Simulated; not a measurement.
## GaHCl$_{2}$, a database entry at a rescaled volume

```
CELL_PARAMETERS angstrom
6.19463 0.00000 0.00000
3.09732 -5.95847 0.00000
0.60661 0.00000 -9.86710
ATOMIC_POSITIONS crystal
Ga 0.32971 0.73732 0.42199
Ga 0.93297 0.73732 0.07801
Ga 0.67029 0.26268 0.57801
Ga 0.06703 0.26268 0.92199
Cl 0.96452 0.77844 0.41871
Cl 0.25704 0.77844 0.08129
Cl 0.03548 0.22156 0.58129
Cl 0.74296 0.22156 0.91871
Cl 0.43754 0.63738 0.64300
Cl 0.92508 0.63738 0.85700
Cl 0.56246 0.36262 0.35700
Cl 0.07492 0.36262 0.14300
H 0.41800 0.88000 0.36700
H 0.70200 0.88000 0.13300
H 0.58200 0.12000 0.63300
H 0.29800 0.12000 0.86700
```

The numbers come from plane-wave PAW DFT: r2SCAN, no spin polarisation, 500 eV, 5×5×3 Γ-centred k points, fermi-dirac occupations (width 0.1 eV). Nothing was relaxed.

Q: Is it stable against the elements?

A: -0.85 eV an atom against the elements' usual phases (free molecules for gases, crystals otherwise, with no correction for O₂ or N₂), so it is bound against them; other compounds may still compete. Relaxing would lower it.

Q: What is the band gap?

A: The gap on the k mesh is 5.74 eV; the mesh may miss the band edges, so the true gap of this level can be smaller.

Q: Describe some of the short contacts.

A: Ga–H at 1.39 Å: least valence density 1.13 e/Å³ and ELF 0.69 there, a shared, covalent-like contact. Cl–Ga at 2.15 Å: least valence density 0.68 e/Å³ and ELF 0.35 there. These are pseudo-fields; inside the PAW spheres they differ from the all-electron ones.

Q: Which atom feels the largest force, and which way?

A: The largest is on H13 (and as large on other atoms): 2.76 eV/Å, components (1.92, -1.64, 1.12). It makes 179° with the line to a nearest neighbour, Ga1 at 1.39 Å, pointing away from it.

Origin: a database entry at a rescaled volume. Caveats: an odd or shifted mesh can miss the band edges, so this level's true gap may be smaller; forces this large suggest misplaced atoms in the database entry; atoms or cell far from equilibrium.

Time and hardware: the run behind this (16 atoms in its input) took 5.8 min (wall time) on one thread (processor not recorded). Command: `dft run input.yaml --threads 1 --pin off --max-ram 2560MiB --backend cpu --events-out ev --progress --plain --runs-dir out`. The program was a development build.
